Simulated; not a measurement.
## MgPd: a sweep of one setting

```yaml
crystal:
  lattice:
    - [3.16000, 0.00000, 0.00000]
    - [0.00000, 3.16000, 0.00000]
    - [0.00000, 0.00000, 3.16000]
  atoms:
    - { symbol: Mg, position: [0.00000, 0.00000, 0.00000] }
    - { symbol: Pd, position: [0.50000, 0.50000, 0.50000] }
```

Atoms are numbered in the order listed.

The conventional cell has a = 3.160 Å, b = 3.160 Å, c = 3.160 Å, α = 90.00°, β = 90.00°, γ = 90.00°. Mg (atom 1) has 8 Pd at 2.74 Å as nearest neighbours. Pd (atom 2) is surrounded by 8 Mg at 2.74 Å.

The cell is COD entry 1538006, as deposited and not checked against the literature; nothing was relaxed.

Spin polarisation is left out, and whether a magnetic state lies lower isn't shown here.

All numbers below come from DFT, PBE, all-electron LAPW, scalar-relativistic.

Numerical set-up: a Γ-centred 12×12×12 k mesh, Fermi–Dirac smearing of 0.03 eV, basis error target 1 meV/atom, no spin polarisation. One setting is then changed at a time.

```json
{"basis error target (meV/atom)": "1 (base)", "free energy less the base's (meV/atom)": "0.0", "P (GPa)": "2.37", "cutoff chosen (eV)": "218"}
{"basis error target (meV/atom)": "3", "free energy less the base's (meV/atom)": "0.3", "P (GPa)": "2.38", "cutoff chosen (eV)": "191"}
{"basis error target (meV/atom)": "10", "free energy less the base's (meV/atom)": "?", "P (GPa)": "2.40", "cutoff chosen (eV)": "162"}
{"basis error target (meV/atom)": "30", "free energy less the base's (meV/atom)": "5.1", "P (GPa)": "?", "cutoff chosen (eV)": "138"}
{"basis error target (meV/atom)": "0.1", "free energy less the base's (meV/atom)": "-0.2", "P (GPa)": "2.37", "cutoff chosen (eV)": "281"}
```

Q: Give the missing entry: row "10", column "free energy less the base's (meV/atom)".

A: 1.6.

Q: What belongs in the row "30", column "P (GPa)"?

A: 2.45.

Time and hardware: 5 timed runs behind this (inputs of 2 atoms) took 3.5 to 14 s of wall time each (median 5.1 s), on one thread of Intel Xeon 6975P-C (Granite Rapids), where recorded. Some hosts were shared, so the times are rough. The program was a development build.
